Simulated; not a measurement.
# TiRu: energy and pressure over a range of volumes, part 2 of 2

How stiff is TiRu, and at what volume does the pressure vanish? The cell is scaled evenly, atoms carried along, and solved with LAPW, PAW and all-electron datasets made for the crystal.

DFT PBE; a database cell (COD). «Crystal datasets» are all-electron PAW datasets made for this crystal. The steps go on from the part before.

## 7. Volume × 1.02, LAPW

The input, input.yaml:

```yaml
crystal:
  lattice:
    - [3.0873118502, 0.0, 0.0]
    - [0.0, 3.0873118502, 0.0]
    - [0.0, 0.0, 3.0873118502]
  atoms:
    - { symbol: Ti, position: [0.5, 0.5, 0.5] }
    - { symbol: Ru, position: [0.0, 0.0, 0.0] }
kpoints:
  mp_grid: { grid: [13, 13, 13] }
scf:
  occupations: { method: fermi_dirac, width: 0.08 }
hamiltonian:
  xc: pbe
  pseudopotentials: { kind: all_electron, lapw: { basis_error: 0.0005 } }
output:
  forces: true
  stress: true
  eigenvalues: true
```

Standard output, cut to the lines that bear on the results:

```text
LAPW: plane waves up to 8.671 Å⁻¹, error target 5.0e-4 eV per atom; small_component_spin mean_spin; Ti in spheres of 1.317 Å, 12 of its electrons in bands, Dirac shells []; Ru in spheres of 1.357 Å, 26 of its electrons in bands, Dirac shells []
[...]
Pseudopotentials: kind: all_electron
Pseudopotential: Ti, LAPW, valence charge 12, Koelling and Harmon's equation, gaussian nucleus
Pseudopotential: Ru, LAPW, valence charge 26, Koelling and Harmon's equation, gaussian nucleus
Functional definition: PBE
[...]
Crystal: 2 atoms, lattice volume = 29.427 Å³
Basis set: ecut = 286.45355652658435 eV, 341 PW (Γ), exchange–correlation at level 2
Bands: 23, of which v1, the nominal top of the filled ones, is band 19 counted from 1 (18 counted from 0)
Symmetry: 48 space group operations
Space group: Pm-3m (ITA 221), of the structure as read, at distance tolerance 3.1e-5 Å
k-points: 84 of 2197
[...]
the basis was enlarged: its passes take 1.3 MiB over the memory plan, 1 of 1 planned eigensolver slots
[...]
SCF iter   9: F=-146530.021263 eV  HF=-146530.021263 eV  |F-HF|=7.59e-8  |Δ(HF+E_count)|=   4.84e-7  Δρ=7.84e-6  dr2=3.23e-8  ethr=5.00e-9  ⟨swp⟩=2.0  Hψ=5928  notcnv=0
[...]
SCF converged after 9 iterations
Free energy (F): -146530.021263 eV
[...]
E sigma→0 (E₀):  -146530.014891 eV
Entropy (-TS):   -0.012743 eV (-6.371 meV/atom)
Fermi energy:    20.193077 eV
[...]
--- Forces (eV/Å), atoms counted from 1 ---
  atom   1  Ti    -0.00000000     0.00000000     0.00000000
  atom   2  Ru    -0.00000000    -0.00000000     0.00000000
[...]
--- Stress (GPa, compression-positive) ---
       -1.293545      -0.000000       0.000000
       -0.000000      -1.293545       0.000000
        0.000000       0.000000      -1.293545
  P = ⅓ Tr σ = -1.2935 GPa (-12.935 kbar)
--- Band table (eV; the first three rows and the last of 84) ---
[... band rows left out ...]
[...]
```

Run time: 7.1 s. Hardware: 1 thread, shared host.

In short: pressure -1.29 GPa; no gap.

## 8. Volume × 1.02, PAW

input.yaml, as its differences from that of step 7:

```diff
@@ -14,3 +14,3 @@
   xc: pbe
-  pseudopotentials: { kind: all_electron, lapw: { basis_error: 0.0005 } }
+  pseudopotentials: { kind: paw }
 output:
@@ -19 +19,2 @@
   eigenvalues: true
+  efg: { contact_densities: true }
```

Standard output, cut to the lines that bear on the results:

```text
Ru: output.efg is read without spin–orbit coupling, which moves field gradients at and beside such atoms by some per cent and up to a factor of two; PAW files take it under magnetization.noncollinear and magnetization.spin_orbit
[...]
[... 4 set-up lines as earlier in the session ...]
[...]
Crystal: 2 atoms, lattice volume = 29.427 Å³
Basis set: ecut = 420 eV, 587 PW (Γ), exchange–correlation on 48×48×48 points (8 copies of the dense FFT grid, shifted against one another)
Bands: 18, of which v1, the nominal top of the filled ones, is band 14 counted from 1 (13 counted from 0)
[... 2 set-up lines as earlier in the session ...]
k-points: 84 of 2197
[...]
  atom   1  Ti     0.00000000     0.00000000    -0.00000000
  atom   2  Ru    -0.00000000     0.00000000    -0.00000000
[...]
--- Stress (GPa, compression-positive) ---
       -1.241542      -0.000000       0.000000
       -0.000000      -1.241542       0.000000
        0.000000       0.000000      -1.241542
  P = ⅓ Tr σ = -1.2415 GPa (-12.415 kbar)
--- PAW observables at the nuclei: V_zz in 10²¹ V/m², potentials from the cell's mean, atoms counted from 1 ---
  atom   1  Ti V_zz =    +0.000000   η = 0.0000   by run symmetry: forbidden
            electrostatic potential = -2537.334118 V   contact ρ = 56792.497983 e/Å³
  atom   2  Ru V_zz =    -0.000000   η = 0.0000   by run symmetry: forbidden
            electrostatic potential = -6800.106934 V   contact ρ = 719495.753886 e/Å³
--- Band table (eV; the first three rows and the last of 84) ---
  k-point 0: bands = ["-53.7916", "-38.3018", "-23.7421", "-23.7421", "-23.7421", "-14.4387", "-14.4387", "-14.4387", "11.7259", "14.0541", "14.0541", "17.3990", "17.3990", "17.3990", "20.3456", "20.3456", "22.0047", "22.0047"]
[...]
```

Wall time 1.8 s (1 thread, shared host).

Read from it: pressure -1.24 GPa; no gap.

## 9. Volume × 1.04, LAPW

The input, input.yaml:

```yaml
crystal:
  lattice:
    - [3.1073598915, 0.0, 0.0]
    - [0.0, 3.1073598915, 0.0]
    - [0.0, 0.0, 3.1073598915]
  atoms:
    - { symbol: Ti, position: [0.5, 0.5, 0.5] }
    - { symbol: Ru, position: [0.0, 0.0, 0.0] }
kpoints:
  mp_grid: { grid: [13, 13, 13] }
scf:
  occupations: { method: fermi_dirac, width: 0.08 }
hamiltonian:
  xc: pbe
  pseudopotentials: { kind: all_electron, lapw: { basis_error: 0.0005 } }
output:
  forces: true
  stress: true
  eigenvalues: true
```

Standard output, cut to the lines that bear on the results:

```text
LAPW: plane waves up to 8.612 Å⁻¹, error target 5.0e-4 eV per atom; small_component_spin mean_spin; Ti in spheres of 1.326 Å, 12 of its electrons in bands, Dirac shells []; Ru in spheres of 1.365 Å, 26 of its electrons in bands, Dirac shells []
[...]
[... 4 set-up lines as earlier in the session ...]
[...]
Crystal: 2 atoms, lattice volume = 30.004 Å³
Basis set: ecut = 282.55786557259273 eV, 341 PW (Γ), exchange–correlation at level 2
Bands: 23, of which v1, the nominal top of the filled ones, is band 19 counted from 1 (18 counted from 0)
[... 2 set-up lines as earlier in the session ...]
k-points: 84 of 2197
[...]
the basis was enlarged: its passes take 1.2 MiB over the memory plan, 1 of 1 planned eigensolver slots
[...]
SCF iter  10: F=-146530.009520 eV  HF=-146530.009520 eV  |F-HF|=1.92e-9  |Δ(HF+E_count)|=   2.10e-8  Δρ=1.19e-6  dr2=7.47e-10  ethr=1.81e-10  ⟨swp⟩=2.1  Hψ=5952  notcnv=0
[...]
SCF converged after 10 iterations
Free energy (F): -146530.009520 eV
[...]
E sigma→0 (E₀):  -146530.003082 eV
Entropy (-TS):   -0.012878 eV (-6.439 meV/atom)
Fermi energy:    19.732242 eV
[...]
--- Forces (eV/Å), atoms counted from 1 ---
  atom   1  Ti    -0.00000000     0.00000000     0.00000000
  atom   2  Ru    -0.00000000     0.00000000    -0.00000000
[...]
--- Stress (GPa, compression-positive) ---
       -5.169375      -0.000000       0.000000
       -0.000000      -5.169375       0.000000
        0.000000       0.000000      -5.169375
  P = ⅓ Tr σ = -5.1694 GPa (-51.694 kbar)
--- Band table (eV; the first three rows and the last of 84) ---
[... band rows left out ...]
[...]
```

Wall time 7.6 s (1 thread, shared host).

In short: pressure -5.17 GPa; no gap.

## 10. Volume × 1.04, PAW

input.yaml, as its differences from that of step 9:

```diff
@@ -14,3 +14,3 @@
   xc: pbe
-  pseudopotentials: { kind: all_electron, lapw: { basis_error: 0.0005 } }
+  pseudopotentials: { kind: paw }
 output:
@@ -19 +19,2 @@
   eigenvalues: true
+  efg: { contact_densities: true }
```

Standard output, cut to the lines that bear on the results:

```text
Ru: output.efg is read without spin–orbit coupling, which moves field gradients at and beside such atoms by some per cent and up to a factor of two; PAW files take it under magnetization.noncollinear and magnetization.spin_orbit
[...]
[... 4 set-up lines as earlier in the session ...]
[...]
Crystal: 2 atoms, lattice volume = 30.004 Å³
Basis set: ecut = 420 eV, 587 PW (Γ), exchange–correlation on 48×48×48 points (8 copies of the dense FFT grid, shifted against one another)
Bands: 18, of which v1, the nominal top of the filled ones, is band 14 counted from 1 (13 counted from 0)
[... 2 set-up lines as earlier in the session ...]
k-points: 84 of 2197
[...]
  atom   1  Ti     0.00000000     0.00000000     0.00000000
  atom   2  Ru    -0.00000000     0.00000000    -0.00000000
[...]
--- Stress (GPa, compression-positive) ---
       -5.123729       0.000000       0.000000
        0.000000      -5.123729       0.000000
        0.000000       0.000000      -5.123729
  P = ⅓ Tr σ = -5.1237 GPa (-51.237 kbar)
--- PAW observables at the nuclei: V_zz in 10²¹ V/m², potentials from the cell's mean, atoms counted from 1 ---
  atom   1  Ti V_zz =    -0.000000   η = 0.0000   by run symmetry: forbidden
            electrostatic potential = -2536.797132 V   contact ρ = 56792.217438 e/Å³
  atom   2  Ru V_zz =    +0.000000   η = 0.0000   by run symmetry: forbidden
            electrostatic potential = -6799.640043 V   contact ρ = 719494.213801 e/Å³
--- Band table (eV; the first three rows and the last of 84) ---
  k-point 0: bands = ["-54.2006", "-38.7735", "-24.1500", "-24.1500", "-24.1500", "-14.9119", "-14.9119", "-14.9119", "11.3672", "13.7529", "13.7529", "17.0025", "17.0025", "17.0025", "19.8798", "19.8798", "21.4883", "21.4883"]
[...]
```

Run time: 1.8 s. Hardware: 1 thread, shared host.

Result: pressure -5.12 GPa; no gap.

## 11. Volume × 1.04, crystal datasets

input.yaml, as its differences from that of step 10:

```diff
@@ -14,3 +14,3 @@
   xc: pbe
-  pseudopotentials: { kind: paw }
+  pseudopotentials: { kind: all_electron, datasets: crystal }
 output:
```

Standard output, cut to the lines that bear on the results:

```text
[...]
band count auto-derived: 13 (N_el = 12.0; filled up to band 6; 10 by the electrons, moments and atoms)
Ru: output.efg is read without spin–orbit coupling, which moves field gradients at and beside such atoms by some per cent and up to a factor of two; PAW files take it under magnetization.noncollinear and magnetization.spin_orbit
[...]
[... 1 set-up line as earlier in the session ...]
Pseudopotential: Ti, paw, valence charge 12, recommended cutoff 300 eV (normal), Koelling and Harmon's equation, gaussian nucleus
Pseudopotential: Ru, paw, valence charge 16, recommended cutoff 300 eV (normal), Koelling and Harmon's equation, gaussian nucleus
[... 1 set-up line as earlier in the session ...]
[...]
Crystal: 2 atoms, lattice volume = 30.004 Å³
Basis set: ecut = 300 eV, 365 PW (Γ), exchange–correlation on 36×36×36 points (8 copies of the dense FFT grid, shifted against one another)
[...]
  atom   1  Ti     0.00000000     0.00000000     0.00000000
  atom   2  Ru    -0.00000000    -0.00000000    -0.00000000
[...]
--- Stress (GPa, compression-positive) ---
       -5.166887       0.000000       0.000000
        0.000000      -5.166887       0.000000
        0.000000       0.000000      -5.166887
  P = ⅓ Tr σ = -5.1669 GPa (-51.669 kbar)
  It holds what live shells' own plane waves past their cutoff add
--- PAW observables at the nuclei: V_zz in 10²¹ V/m², potentials from the cell's mean, atoms counted from 1 ---
  atom   1  Ti V_zz =    +0.000000   η = 0.0000   by run symmetry: forbidden
            electrostatic potential = -2536.654827 V   contact ρ = 56839.643302 e/Å³
  atom   2  Ru V_zz =    -0.000000   η = 0.0000   by run symmetry: forbidden
            electrostatic potential = -6799.816306 V   contact ρ = 719529.498836 e/Å³
--- Band table (eV; the first three rows and the last of 84) ---
  k-point 0: bands = ["12.6201", "15.0064", "15.0064", "18.2572", "18.2572", "18.2572", "21.1346", "21.1346", "22.7421", "22.7421", "22.7421"]
[...]
```

Run time: 4.6 s. Hardware: 1 thread, shared host.

In short: pressure -5.17 GPa; no gap.

## 12. Fits

The rows at scale 1 come from earlier runs of the unscaled cell with the same settings.

| method | volume (Å³/atom) | F above the lowest (meV/atom) | pressure (GPa) |
| --- | --- | --- | --- |
| LAPW | 13.848 | 29.9 | 13.10 |
| LAPW | 14.136 | 11.1 | 7.79 |
| LAPW | 14.425 | 1.5 | 3.01 |
| LAPW | 14.713 | 0.0 | -1.29 |
| LAPW | 15.002 | 5.9 | -5.17 |
| PAW | 13.848 | 30.2 | 13.17 |
| PAW | 14.136 | 11.3 | 7.85 |
| PAW | 14.425 | 1.6 | 3.07 |
| PAW | 14.713 | 0.0 | -1.24 |
| PAW | 15.002 | 5.8 | -5.12 |
| crystal datasets | 13.848 | – | 13.11 |
| crystal datasets | 14.425 | – | 3.01 |
| crystal datasets | 15.002 | – | -5.17 |

## 13. Results

This closing draws on all 2 parts.

| quantity | value |
| --- | --- |
| equilibrium volume (LAPW) | 14.624 Å³/atom |
| bulk modulus (LAPW) | 214 GPa |
| its pressure derivative (LAPW) | 4.3 |
| equilibrium volume (PAW) | 14.627 Å³/atom |
| bulk modulus (PAW) | 214 GPa |
| its pressure derivative (PAW) | 4.3 |

What this shows: By LAPW, the pressure vanishes at 14.62 Å³/atom (+1.4 % from the starting cell) and the bulk modulus there is 214 GPa (Birch-Murnaghan, third order). PAW's volume lies +0.02 % and its modulus less than 0.1 % from LAPW's. No thermal or zero-point expansion is included.
